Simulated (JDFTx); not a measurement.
**AsP under changes of volume**

One of the cells (19.561 Å³/atom); the others are scaled copies at fixed shape and fractional positions:

```xyz
2
Lattice="1.8426 1.0638 3.3263 -1.8426 1.0638 3.3263 0.0000 -2.1277 3.3263" Properties=species:S:1:pos:R:3 pbc="T T T"
As    0.0000    0.0000    7.7089
P     0.0000    0.0000    2.2700
```

The cell comes from a database or a generator and needn't be the stable form of this composition.

```yaml
Program: JDFTx 1.7.0 (patched build)
Functional: PBE
Potentials_or_basis: PseudoDojo-SR-PBE-0.5-standard
Cutoff: 1143 eV
Density_cutoff: 9143 eV
k_mesh: 9 × 9 × 9
Occupations: fermi-dirac, width 0.05 eV
Spin: no spin polarisation
```

```tsv
volume (Å³/atom)	energy over the lowest point (meV/atom)	pressure (GPa)	largest force (eV/Å)
18.388	16.55	5.1	0.381
18.779	6.56	3.1	0.237
19.170	1.20	1.3	0.103
19.561	0.00	-0.3	0.021
19.952	2.53	-1.8	0.136
20.344	8.45	-3.1	0.243
20.735	?	?	?
```

Task: What does the run at 20.735 Å³/atom give?

Result: Energy over the lowest point 17.43 meV/atom; pressure -4.3 GPa; largest force 0.343 eV/Å.

Worked out: A Birch-Murnaghan fit of order 3 (a polynomial in V^(-2/3)) to the other rows has its minimum at 19.48 Å³/atom with B0 = V·E''(V) = 78 GPa and B' = 4.3 at fixed shape and positions, which overstates the stiffness. It gives 17.38 meV/atom at 20.735 Å³/atom, against the run's 17.43, and -dE/dV = -4.2 GPa, against -4.3.

Energies are extrapolated to zero smearing.

Time and hardware: 7 timed runs behind this (PBE equation of state; inputs of 2 atoms) needed 6.2 to 6.6 min of wall time each (median 6.5 min), on one thread of Arm Neoverse V1. Launch command: `jdftx -c 1 -i AsP.in -o AsP.out`. The hosts were shared with other jobs, which can slow a run.
